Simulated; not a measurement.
The system is ZrO2.

```
Zr O
1.0
     7.66609    0.00000    0.00000
     0.00000    3.44779    0.00000
     0.00000    0.00000    5.42584
Zr O
4 8
Direct
  0.16957 0.75000 0.85605
  0.66957 0.75000 0.64395
  0.33043 0.25000 0.35605
  0.83043 0.25000 0.14395
  0.89002 0.75000 0.89155
  0.64336 0.25000 0.86905
  0.14336 0.25000 0.63095
  0.39002 0.75000 0.60845
  0.60998 0.25000 0.39155
  0.85664 0.75000 0.36905
  0.35664 0.75000 0.13095
  0.10998 0.25000 0.10845
```

Measurements of this composition are mostly on another form, of space group No. 14.

Base run:

- Program: an electronic-structure code
- Functional: PBE
- Potentials or basis: built-in PAW
- Cutoff: 600 eV
- Density cutoff: 2400 eV
- k mesh: 4 × 8 × 5
- Occupations: fermi-dirac, width 0.05 eV
- Spin: no spin polarisation

Its results: band gap on the k mesh 4.15 eV, indirect (least direct gap 4.35 eV); pressure 3.3 GPa; largest force 0.082 eV/Å.

The run is repeated on the same cell with these changes: functional from PBE to RPBE; cutoff from 600 eV to 420 eV (not typed: the program's choice for these potentials). What comes out?

Band gap on the k mesh 4.18 eV, indirect (least direct gap 4.42 eV); pressure 7.6 GPa; largest force 0.182 eV/Å.

RPBE binds less tightly than PBE, so the same cell stands under more pressure.

Caveats: odd divisions of the mesh miss points on the zone boundary, where band edges often lie, so the gap on the mesh can be too wide (some runs); the PAW data sets come from PBE, with cores solved anew for the run's functional, which leaves a small shift of forces and pressure (some runs).

Wall times with 12 atoms in the input: PBE single point, 9.9 s; RPBE band structure, 23 s. They ran on 4 threads of Arm Neoverse V1. Launch command: `dft run input.yaml --threads 4 --pin off --max-ram 11264MiB --backend cpu --events-out ev --progress --plain --runs-dir out`. Each time covers all that its run computed. The hosts were shared with other jobs. The program was a development build.
